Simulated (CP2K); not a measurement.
Runs of CP2K 2026.2 on CuO (Tenorite). All rows change the cell; the cell of one of them follows. Symmetry: Cc, No. 9, monoclinic system. Conventional cell: a = 4.689 Å, b = 3.427 Å, c = 5.232 Å, α = 90.00°, β = 99.47°, γ = 90.00°. Cu (site symmetry 1) is surrounded by 4 O at 1.92 to 2.04 Å. Around O (site symmetry 1) lie 4 Cu at 1.92 to 2.04 Å. 

```csv
cell,gap on the mesh (eV),pressure (GPa),largest force (eV/Å)
strain_c = 0.02,none,-3.1,-
strain_c = 0.06,none,(a),0.72
strain_c = 0.04,none,-6.8,-
strain_c = -0.04,none,11.2,(b)
strain_c = 0,none,1.2,0.81
strain_c = -0.02,none,5.9,0.90
```

Alike in all rows: task band structure; level PBEsol; potentials or basis POTENTIAL_UZH Cu GTH-PBE-q11, O GTH-PBE-q6; TZVP-MOLOPT-PBE-GTH basis; no spin polarisation; k mesh 10 × 10 × 5; smearing fermi-dirac 0.05 eV.

Q: Estimate the missing entries.

A: (a) -10.2; (b) 1.00.

Caveats: the potentials were made for another functional, which shifts forces and pressure; the basis of atomic orbitals isn't converged, which shifts pressures, moduli and gaps; the run has no spin polarisation; semilocal functionals often make such compounds metallic where correlation or magnetic order opens a gap, which also shifts bond lengths; the forces don't sum to zero, a sign of grid noise (some runs).

A gap of «none» marks a metal or a gap under the smearing width.

Runs at the PBE level aren't shown here.

Time and hardware: 6 timed runs behind this (PBEsol band structure; inputs of 4 atoms) needed 60 to 65 s of wall time each (median 62 s), on 4 MPI ranks of Arm Neoverse V2. Launch command: `OMP_NUM_THREADS=1 mpirun -n 4 cp2k.psmp -i cuo_bands.inp -o cuo_bands.out`. The hosts were shared, so the times are rough.
